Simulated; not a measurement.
## BiRh: do energies and stresses tell the same story?

Method: DFT PBEsol, scalar-relativistic, plane waves, PAW.

Plane waves to 420 eV, a k mesh through Γ of 12×12×8 on the computed 4-atom cell and Gaussian smearing (0.10 eV); no spin polarisation.

Relaxed cell: P6_3/mmc, a = 4.111 Å, b = 4.111 Å, c = 5.636 Å, α = 90.00°, β = 90.00°, γ = 120.00°, 4 atoms in the primitive cell. Whether it is the stable form of this composition wasn't checked.

Energies at zero smearing and pressures from the stress tensor, at volumes with shape and atoms relaxed:
```json
{"V (Å³/atom)": "18.148", "E − E(first) (meV/atom)": "0.00", "P (GPa)": "23.43"}
{"V (Å³/atom)": "18.766", "E − E(first) (meV/atom)": "-75.34", "P (GPa)": "15.87"}
{"V (Å³/atom)": "19.385", "E − E(first) (meV/atom)": "-124.05", "P (GPa)": "9.58"}
{"V (Å³/atom)": "20.003", "E − E(first) (meV/atom)": "-150.58", "P (GPa)": "4.35"}
{"V (Å³/atom)": "20.622", "E − E(first) (meV/atom)": "-158.60", "P (GPa)": "-0.01"}
{"V (Å³/atom)": "21.241", "E − E(first) (meV/atom)": "-151.25", "P (GPa)": "-3.63"}
{"V (Å³/atom)": "21.859", "E − E(first) (meV/atom)": "-131.11", "P (GPa)": "-6.62"}
{"V (Å³/atom)": "22.684", "E − E(first) (meV/atom)": "-88.19", "P (GPa)": "-9.84"}
```

Check P = −dE/dV between neighbouring volumes, and get the bulk modulus from the pressures alone.

With 1 eV/Å³ = 160.2 GPa:
| middle V (Å³/atom) | −ΔE/ΔV (GPa) | mean P (GPa) |
| --- | --- | --- |
| 18.457 | 19.510 | 19.648 |
| 19.075 | 12.615 | 12.725 |
| 19.694 | 6.870 | 6.963 |
| 20.313 | 2.078 | 2.168 |
| 20.931 | -1.905 | -1.818 |
| 21.550 | -5.214 | -5.121 |
| 22.272 | -8.337 | -8.227 |

The two differ by 0.14 GPa at most. The mean of two end pressures misses the average over a step by about ΔV² P″/12, up to 0.11 GPa here; with that taken off 0.05 GPa remains. The stress is the derivative of the free energy, not of the energy at zero smearing, and with free energies 0.01 GPa remains. Around V = 20.622 Å³/atom, the two neighbours give B = −V ΔP/ΔV = 20.622 × 7.97 / 1.237 = 132.9 GPa, against B0 = 132.3 GPa from the Birch–Murnaghan fit of the energies.

Spin–orbit coupling is left out, which can shift energies with elements as heavy as these.

Wall time of the runs with 4 atoms in the input, where recorded: PBEsol fixed-volume relaxation (4 runs), 50 to 64 s each; PBEsol cell relaxation, 72 s; PBEsol single point, 79 s. They ran on one thread of Arm Neoverse V1. Launch command: `dft run input.yaml --threads 1 --pin off --max-ram 2560MiB --backend cpu --events-out ev --progress --plain --runs-dir out`. The times give a sense of scale, and aren't a controlled comparison. The hosts were shared, so the times are rough. The program was a development build.
